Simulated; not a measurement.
# TiAg: reference runs

How does TiAg come out in PBE? The cell is run as given.

All numbers are computed with an electronic-structure code; they aren't measurements. Logs are shortened: lines on timing, memory, paths and dates and some standing lists are left out, and cuts for length are marked.

### 1 The cell of the first run

The cell holds a slab with vacuum, 8 atoms: a = 2.904 Å, b = 2.904 Å, c = 29.177 Å, α = 90.00°, β = 90.00°, γ = 90.00°.

### 2 Single point, PBE (the (0 0 1) slab of TiAg, cut from the database cell, not relaxed)

input.yaml reads:

```yaml
crystal:
  lattice:
    - [2.90381219, 0.0, 0.0]
    - [0.0, 2.90381219, 0.0]
    - [0.0, 0.0, 29.1774205894]
  atoms:
    - { symbol: Ag, position: [0.0, 0.5, 0.257048082] }
    - { symbol: Ag, position: [0.5, 0.0, 0.3277060558] }
    - { symbol: Ti, position: [0.0, 0.5, 0.3992677371] }
    - { symbol: Ti, position: [0.5, 0.0, 0.4642191594] }
    - { symbol: Ag, position: [0.0, 0.5, 0.5357808406] }
    - { symbol: Ag, position: [0.5, 0.0, 0.6064388145] }
    - { symbol: Ti, position: [0.0, 0.5, 0.6780004957] }
    - { symbol: Ti, position: [0.5, 0.0, 0.742951918] }
hamiltonian:
  xc: pbe
  pseudopotentials: { kind: paw }
kpoints:
  mp_grid: { grid: [9, 9, 1] }
scf:
  occupations: { method: fermi_dirac, width: 0.05 }
output:
  forces: true
  eigenvalues: true
efield:
  axis: 3
  dipole_correction: true
  ramp_width: 0.04
```

Potentials or basis: built-in PAW.

Started as:

```
> dft run input.yaml --threads 4 --pin off --max-ram 11264MiB --backend cpu --events-out ev --progress --plain --runs-dir out
```

Log:

```text
Warning: RAYON_NUM_THREADS=4 ignored (pool sized by the plan → 4); use --threads N
Engine: dft, aarch64-unknown-linux-gnu
Pseudopotentials: kind: paw
Pseudopotential: Ag, paw, valence charge 19, recommended cutoff 420 eV (normal), Ag.paw
Pseudopotential: Ti, paw, valence charge 12, recommended cutoff 420 eV (normal), Ti.paw
Functional definition: PBE
  parameter kappa = 0.804
  parameter beta = 0.06672455060314922
  exchange = pbe_x(kappa = kappa, mu = beta*pi^2/3)
  correlation = pbe_c(beta = beta)
Crystal: 8 atoms, lattice volume = 246.028 Å³
Basis set: ecut = 420 eV, 4741 PW (Γ), exchange–correlation on 40×40×400 points (8 copies of the dense FFT grid, shifted against one another)
Bands: 75, of which v1, the nominal top of the filled ones, is band 62 counted from 1 (61 counted from 0)
Symmetry: 8 space group operations
Space group: P4mm (ITA 99), of the structure as read, at distance tolerance 6.3e-5 Å
k-points: 15 of 81
Non-local potential: Ag, projectors of the file, l = 0: 3, l = 1: 2, l = 2: 2, l = 3: 1
Non-local potential: Ti, projectors of the file, l = 0: 3, l = 1: 2, l = 2: 3, l = 3: 1
PAW form: soft (Blöchl's): semilocal exchange-correlation on the pseudo side does not see the compensation charge
PAW one-centre angular grid: Ag, 590 points (default); XC on 64 Gauss nodes
PAW one-centre angular grid: Ti, 590 points (default); XC on 64 Gauss nodes
Initial density: superposition of atomic densities (neutral atoms: chi_scale 0, normalization atom), corrected by the library's trained network
Initial wavefunctions: pseudopotential atomic-orbital guess
Functional: x = pbe(κ = 0.804, μ = 0.2195149727645171), c = pbe(β = 0.06672455060314922)
SCF iter   1: F=—  HF=-40360.106362 eV  |F-HF|=—  |Δ(HF+E_count)|=         —  Δρ=7.61e-3  dr2=2.65e0  ethr=1.77e-3  p=0.042 e·Å  D=3.08e-2 V/Å  ΔV_dip=-0.90 eV  dr2_dipole=4.84e-1  V_vac-E_F(+/−)=3.52/4.41 eV  ⟨swp⟩=6.1  Hψ=4001  notcnv=0
efield: sawtooth ramp at fractional position 0.9800 (placed from the atoms, in the widest stretch of the axis that holds none; the zero of the levels goes with the place), width 0.0400; the density the first Hamiltonian is built on has a dipole p = 0.042 e·Å; the dipole correction subtracts the counter field D = 3.08e-2 V/Å, which shifts the + side's vacuum level by -0.90 eV against the − side's; the planar-averaged density in the ramp window peaks in size at 9.9e-5 e/Å³
preconditioner: auto → LDOS  [metal: Δε(μ)=0.068 eV  Ē_g=5.125 eV  σ=0.050 eV  W_gap=0.32  n_scr=66 (ndim 8)  ℏωp=18.3 eV  f_vac=0.403  D(μ)=5.53/eV (n_scr^D=18)  β→1.0]
SCF iter   2: F=—  HF=-40360.085275 eV  |F-HF|=—  |Δ(HF+E_count)|=   2.11e-2  Δρ=8.32e-3  dr2=7.28e-1  ethr=1.77e-3  p=0.040 e·Å  D=2.97e-2 V/Å  ΔV_dip=-0.87 eV  dr2_dipole=2.11e-2  V_vac-E_F(+/−)=3.76/4.62 eV  ⟨swp⟩=2.0  Hψ=1415  notcnv=0  defer=14
SCF iter   3: F=—  HF=-40360.060534 eV  |F-HF|=—  |Δ(HF+E_count)|=   2.47e-2  Δρ=4.51e-3  dr2=2.16e-1  ethr=5.87e-4  p=0.035 e·Å  D=2.55e-2 V/Å  ΔV_dip=-0.74 eV  dr2_dipole=3.08e-3  V_vac-E_F(+/−)=3.80/4.55 eV  ⟨swp⟩=2.3  Hψ=1511  notcnv=0  defer=27
SCF iter   4: F=—  HF=-40360.057728 eV  |F-HF|=—  |Δ(HF+E_count)|=   2.81e-3  Δρ=1.20e-3  dr2=1.99e-2  ethr=1.75e-4  p=0.032 e·Å  D=2.33e-2 V/Å  ΔV_dip=-0.68 eV  dr2_dipole=7.95e-4  V_vac-E_F(+/−)=3.84/4.51 eV  ⟨swp⟩=2.1  Hψ=1494  notcnv=0  defer=27
SCF iter   5: F=—  HF=-40360.057915 eV  |F-HF|=—  |Δ(HF+E_count)|=   1.87e-4  Δρ=3.75e-4  dr2=1.70e-3  ethr=1.60e-5  p=0.031 e·Å  D=2.27e-2 V/Å  ΔV_dip=-0.66 eV  dr2_dipole=3.95e-4  V_vac-E_F(+/−)=3.87/4.53 eV  ⟨swp⟩=1.8  Hψ=1229  notcnv=0  defer=26
SCF iter   6: F=—  HF=-40360.058560 eV  |F-HF|=—  |Δ(HF+E_count)|=   6.45e-4  Δρ=2.37e-4  dr2=3.29e-4  ethr=1.37e-6  p=0.028 e·Å  D=2.08e-2 V/Å  ΔV_dip=-0.61 eV  dr2_dipole=2.52e-5  V_vac-E_F(+/−)=3.91/4.52 eV  ⟨swp⟩=2.1  Hψ=1455  notcnv=0  defer=26
SCF iter   7: F=—  HF=-40360.058931 eV  |F-HF|=—  |Δ(HF+E_count)|=   3.71e-4  Δρ=1.31e-4  dr2=1.30e-4  ethr=2.65e-7  p=0.027 e·Å  D=1.99e-2 V/Å  ΔV_dip=-0.58 eV  dr2_dipole=2.12e-5  V_vac-E_F(+/−)=3.94/4.52 eV  ⟨swp⟩=2.5  Hψ=1570  notcnv=0  defer=26
SCF iter   8: F=—  HF=-40360.058995 eV  |F-HF|=—  |Δ(HF+E_count)|=   6.42e-5  Δρ=5.80e-5  dr2=2.98e-5  ethr=1.05e-7  p=0.026 e·Å  D=1.95e-2 V/Å  ΔV_dip=-0.57 eV  dr2_dipole=7.98e-6  V_vac-E_F(+/−)=3.95/4.52 eV  ⟨swp⟩=2.3  Hψ=1547  notcnv=0  defer=26
SCF iter   9: F=—  HF=-40360.058725 eV  |F-HF|=—  |Δ(HF+E_count)|=   2.70e-4  Δρ=3.65e-5  dr2=1.00e-5  ethr=2.40e-8  p=0.026 e·Å  D=1.93e-2 V/Å  ΔV_dip=-0.56 eV  dr2_dipole=4.21e-6  V_vac-E_F(+/−)=3.96/4.52 eV  ⟨swp⟩=2.3  Hψ=1563  notcnv=0  defer=26
SCF iter  10: F=—  HF=-40360.058728 eV  |F-HF|=—  |Δ(HF+E_count)|=   3.41e-6  Δρ=2.03e-5  dr2=1.74e-6  ethr=8.06e-9  p=0.026 e·Å  D=1.93e-2 V/Å  ΔV_dip=-0.56 eV  dr2_dipole=5.41e-12  V_vac-E_F(+/−)=3.96/4.52 eV  ⟨swp⟩=2.1  Hψ=1391  notcnv=0  defer=26
SCF iter  11: F=—  HF=-40360.058729 eV  |F-HF|=—  |Δ(HF+E_count)|=   1.10e-6  Δρ=1.22e-5  dr2=7.64e-7  ethr=1.40e-9  p=0.026 e·Å  D=1.93e-2 V/Å  ΔV_dip=-0.56 eV  dr2_dipole=1.43e-7  V_vac-E_F(+/−)=3.96/4.52 eV  ⟨swp⟩=2.2  Hψ=1421  notcnv=0  defer=26
SCF iter  12: F=-40360.058730 eV  HF=-40360.058730 eV  |F-HF|=1.68e-7  |Δ(HF+E_count)|=   8.06e-7  Δρ=5.23e-6  dr2=6.46e-8  ethr=8.06e-11  p=0.026 e·Å  D=1.93e-2 V/Å  ΔV_dip=-0.56 eV  dr2_dipole=7.83e-11  V_vac-E_F(+/−)=3.96/4.52 eV  ⟨swp⟩=9.7  Hψ=4665  notcnv=0
SCF 1 converged in 12 iterations: F = -40360.058730 eV  dr2 = 6.46e-8
SCF converged after 12 iterations
Free energy (F): -40360.058730 eV
Harris-Foulkes:  -40360.058730 eV  (|F-HF|=1.68e-7)
Internal energy: -40360.017012 eV  (E = F + TS)
E sigma→0 (E₀):  -40360.037871 eV
Entropy (-TS):   -0.041718 eV (-5.215 meV/atom)
Fermi energy:    6.792853 eV
Dipole field:    D = 0.019283 V/Å  (p = 0.026219 e·Å, saw-weighted, corrected)
Work function:   Φ+ = 3.9617 eV   Φ− = 4.5244 eV
Levels:          The Fermi level and band energies are counted from a zero that moves with the ramp; work functions are not
--- Per-component energies (eV) ---
  E_band       = -2690.872897
  E_kinetic    = 3196.162478
  E_local      = -174947.027977  (includes V_loc(G=0)·N_el)
  E_nonlocal   = 350.058390
  E_hartree    = 86231.047249
  E_xc         = -1128.865055
  E_vxc        = -1426.625008  (∫ρ·V_xc dr)
  E_paw        = -19796.192870  (= ΣΔE_a)
  E_vpaw       = -2326.574590  (= ΣTr[D̂ρ^β])
  E_aug_tail   = 0.001762  (compensation charges beyond the density's cutoff)
  E_efield     = 0.000253  (sawtooth field / dipole correction)
  E_vefield    = 0.998761  (∫n·V_field dr)
  E_ewald      = 65734.798759
  E_smearing   = -0.041718  (= −TS)
  E_closure    = -0.000000  (closes the sum)
  Σ components = -40360.058730   (vs F -40360.058730, Δ=0.00e0)
--- Forces (eV/Å), atoms counted from 1 ---
  atom   1  Ag    -0.00000000     0.00000000    -0.11560627
  atom   2  Ag    -0.00000000     0.00000000    -0.07736401
  atom   3  Ti    -0.00000000     0.00000000     0.18936169
  atom   4  Ti     0.00000000     0.00000000    -0.11102918
  atom   5  Ag     0.00000000     0.00000000    -0.11361110
  atom   6  Ag     0.00000000     0.00000000     0.09568295
  atom   7  Ti     0.00000000     0.00000000     0.53505844
  atom   8  Ti     0.00000000     0.00000000    -0.40240071
  max |Σ_I F_I| component: 9.18e-5 eV/Å
--- Band table (eV; the first three rows and the last of 15) ---
  k-point 0: bands = ["-85.5509", "-85.5298", "-85.3273", "-84.6387", "-50.1194", "-50.0166", "-49.9917", "-49.8801", "-49.0427", "-48.9803", "-48.9803", "-48.9686", "-48.9466", "-48.9466", "-48.7893", "-48.7529", "-48.7529", "-48.1143", "-48.0883", "-48.0883", "-26.5351", "-26.4015", "-26.2097", "-26.2097", "-26.1364", "-26.1141", "-26.1141", "-26.0274", "-26.0274", "-26.0062", "-25.9248", "-25.9248", "-0.4772", "0.0997", "0.4362", "0.5570", "0.9628", "1.0658", "1.2590", "1.3606", "1.6326", "1.9239", "2.0763", "2.0763", "2.2825", "2.5290", "2.5290", "2.8772", "2.9332", "3.0195", "3.0195", "3.2211", "3.2392", "3.4535", "3.7321", "3.7321", "3.9518", "4.2359", "5.3242", "5.4223", "5.8060", "5.8919", "6.8142", "6.9805", "7.0746", "7.9123", "8.0038", "8.0038", "8.1086", "8.1086", "8.3680", "9.1413", "9.2191", "9.3067", "9.3254"]
  k-point 1: bands = ["-85.5501", "-85.5293", "-85.3267", "-84.6381", "-50.1109", "-50.0083", "-49.9904", "-49.8786", "-49.0413", "-48.9932", "-48.9789", "-48.9658", "-48.9553", "-48.9466", "-48.7886", "-48.7624", "-48.7521", "-48.1136", "-48.0977", "-48.0876", "-26.5289", "-26.3957", "-26.2788", "-26.2006", "-26.1784", "-26.1117", "-26.1051", "-26.0656", "-26.0292", "-25.9864", "-25.9626", "-25.9263", "-0.2337", "0.3310", "0.5409", "0.7127", "1.0522", "1.2143", "1.3366", "1.4242", "1.7572", "1.9702", "2.0961", "2.1095", "2.3103", "2.4959", "2.5458", "2.6841", "2.7065", "3.0955", "3.1012", "3.1505", "3.1894", "3.4284", "3.7599", "3.8141", "3.8798", "4.5098", "5.4372", "5.5338", "5.9270", "5.9578", "6.8108", "7.0819", "7.1797", "7.7034", "7.9882", "8.0165", "8.1202", "8.4234", "8.5849", "8.7333", "8.8324", "8.9401", "9.0313"]
  k-point 2: bands = ["-85.5482", "-85.5281", "-85.3251", "-84.6365", "-50.0881", "-49.9885", "-49.9861", "-49.8757", "-49.0393", "-49.0183", "-48.9762", "-48.9750", "-48.9657", "-48.9468", "-48.7873", "-48.7858", "-48.7502", "-48.1214", "-48.1117", "-48.0858", "-26.5232", "-26.4012", "-26.3925", "-26.3017", "-26.1756", "-26.1539", "-26.0978", "-26.0807", "-26.0452", "-26.0356", "-25.9753", "-25.9320", "0.3484", "0.6494", "0.8128", "1.1735", "1.3033", "1.4414", "1.5265", "1.6417", "1.7978", "2.0939", "2.1292", "2.2550", "2.3962", "2.4391", "2.5768", "2.6816", "2.8345", "2.8923", "2.9640", "3.0989", "3.1400", "3.6862", "3.7695", "3.8122", "4.2706", "5.0210", "5.7237", "5.8194", "5.9836", "6.2185", "6.7296", "7.0785", "7.5728", "7.7290", "8.0074", "8.0223", "8.1087", "8.2590", "8.3859", "8.4839", "8.5803", "9.0948", "9.4603"]
  k-point 14: bands = ["-85.5393", "-85.5209", "-85.3171", "-84.6284", "-49.9892", "-49.9615", "-49.8942", "-49.8404", "-49.0570", "-49.0570", "-49.0158", "-49.0116", "-49.0003", "-48.9823", "-48.8241", "-48.8241", "-48.7750", "-48.1593", "-48.1592", "-48.1028", "-26.5704", "-26.5675", "-26.4737", "-26.4717", "-26.3295", "-26.2774", "-26.2706", "-26.2124", "-26.1977", "-26.1768", "-26.1383", "-26.0802", "0.6043", "0.6155", "0.7945", "0.7954", "0.9014", "1.2901", "1.2941", "1.4434", "2.1769", "2.2169", "2.5742", "2.5958", "2.9105", "3.0212", "3.0261", "3.4963", "3.6037", "3.6713", "3.7861", "4.3658", "4.9816", "5.0905", "5.1523", "5.2438", "5.6387", "5.7294", "5.8389", "5.9038", "7.1332", "7.6245", "7.9032", "8.2448", "8.8418", "9.1165", "9.2053", "9.2662", "9.2919", "9.3749", "9.6917", "9.9304", "10.3148", "10.4083", "10.6389"]
```

It took 7.8 s on 4 threads of Arm Neoverse V1, shared host; peak memory 0.76 GiB.

Results:

```yaml
Free_energy: -40360.0587 eV
Largest_force: 0.535 eV/Å
Band_gap_on_the_k_mesh: none (metal or under the smearing width)
Work_function_of_the_upper_face: 3.96 eV
Work_function_of_the_lower_face: 4.52 eV
Dipole_across_the_slab: 0.026 e·Å
```

Forces on the atoms (eV/Å):
```
Ag   0.000  0.000 -0.116
Ag   0.000  0.000 -0.077
Ti   0.000  0.000  0.189
Ti   0.000  0.000 -0.111
Ag   0.000  0.000 -0.114
Ag   0.000  0.000  0.096
Ti   0.000  0.000  0.535
Ti   0.000  0.000 -0.402
```
